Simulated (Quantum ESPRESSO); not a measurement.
**EuSi2Pd2 under changes of volume**

One of the cells (17.865 Å³/atom); the others are scaled copies at fixed shape and fractional positions:

```
Eu Pd Si
1.0
    -2.11839    2.11839    4.97638
     2.11839   -2.11839    4.97638
     2.11839    2.11839   -4.97638
Eu Pd Si
1 2 2
Cartesian
  0.0000 0.0000 0.0000
  0.0000 2.1184 2.4882
  2.1184 0.0000 2.4882
  0.0000 0.0000 3.7666
  0.0000 0.0000 6.1861
```

The cell is a database's computed one.

```yaml
Program: Quantum ESPRESSO 7.5
Functional: PBE
Potentials_or_basis: SSSP 1.3 efficiency PBE
Cutoff: 816 eV
Density_cutoff: 5987 eV
k_mesh: 5 × 5 × 5
Occupations: fermi-dirac, width 0.05 eV
Spin: collinear spin, ferromagnetic start
Starting_moments: "[7.0, 0.0, 0.0, 0.0, 0.0] μB"
```

| volume (Å³/atom) | energy over the lowest point (meV/atom) | pressure (GPa) | moment (μB per cell) | largest force (eV/Å) |
| --- | --- | --- | --- | --- |
| 16.794 | 32.85 | 9.4 | 6.78 | 0.559 |
| 17.151 | ? | ? | ? | ? |
| 17.508 | 4.77 | 3.4 | 6.84 | 0.286 |
| 17.865 | 0.00 | 0.9 | 6.86 | 0.168 |
| 18.223 | 0.53 | -1.4 | 6.88 | 0.063 |
| 18.580 | 5.79 | -3.4 | 6.89 | 0.031 |
| 18.937 | 15.27 | -5.2 | 6.91 | 0.116 |

Question: What does the run at 17.151 Å³/atom give?

Answer: Energy over the lowest point 15.49 meV/atom; pressure 6.2 GPa; moment 6.81 μB per cell; largest force 0.416 eV/Å.

Worked out: A Birch-Murnaghan fit of order 3 (a polynomial in V^(-2/3)) to the other rows has its minimum at 18.00 Å³/atom with B0 = V·E''(V) = 115 GPa and B' = 4.7 at fixed shape and positions, which overstates the stiffness. It gives 15.48 meV/atom at 17.151 Å³/atom, against the run's 15.49, and -dE/dV = 6.2 GPa, against 6.2. A parabola through the other rows of the moment, of slope 0.0788 μB per Å³/atom there, gives 6.81 μB, against the run's 6.81.

Energies are extrapolated to zero smearing.

Caveats: all runs use coarse meshes; without U or exact exchange the f levels are misplaced, which can close gaps and shift moments and volumes.

Run times: 7 timed runs behind this (PBE single point; inputs of 5 atoms) took 3.1 to 3.4 min of wall time each (median 3.3 min), on 2 MPI ranks of Arm Neoverse V2. Launch command: `OMP_NUM_THREADS=1 mpirun -n 2 pw.x -nk 2 -in pw.in > pw.out`. The hosts were shared with other jobs.
